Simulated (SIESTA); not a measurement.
**CdO (Monteponite): equation of state with RPBE**

Crystal: CdO (Monteponite).

```
Cd O
1.0
     0.00000    2.34950    2.34950
     2.34950    0.00000    2.34950
     2.34950    2.34950    0.00000
Cd O
1 1
Direct
  0.00000 0.00000 0.00000
  0.50000 0.50000 0.50000
```

* Program: SIESTA 5.4.2
* Task: equation of state
* Functional: RPBE
* Potentials or basis: PseudoDojo 0.4 standard (PBE files)
* Basis: DZP (energy shift 0.002 Ry)
* Grid cutoff: 800 Ry
* Energy shift: 0.002 Ry
* k mesh: 10 × 10 × 10
* Occupations: fermi-dirac, width 0.05 eV
* Spin: no spin polarisation

| Item | Value |
| --- | --- |
| Equilibrium volume | 14.07 Å³/atom (rough: see the caveat) |
| Bulk modulus | 116 GPa (rough) |

Energy against volume, from the lowest point:
```csv
volume (Å³/atom),energy (meV/atom)
12.191,115.78
12.451,81.82
12.710,54.52
12.970,33.30
13.229,17.54
13.488,6.52
13.748,0.00
```

All runs of the series together: 3.2 min on 1 thread of Arm Neoverse V2 (shared host).

Caveat: the minimum lies near or beyond the end of the volumes run; semicore shells carry a single zeta, which can move pressures by several GPa and volumes by a few percent; the potentials were made for another functional, which shifts forces and pressure; the basis of atomic orbitals isn't converged, which shifts pressures, moduli and gaps.
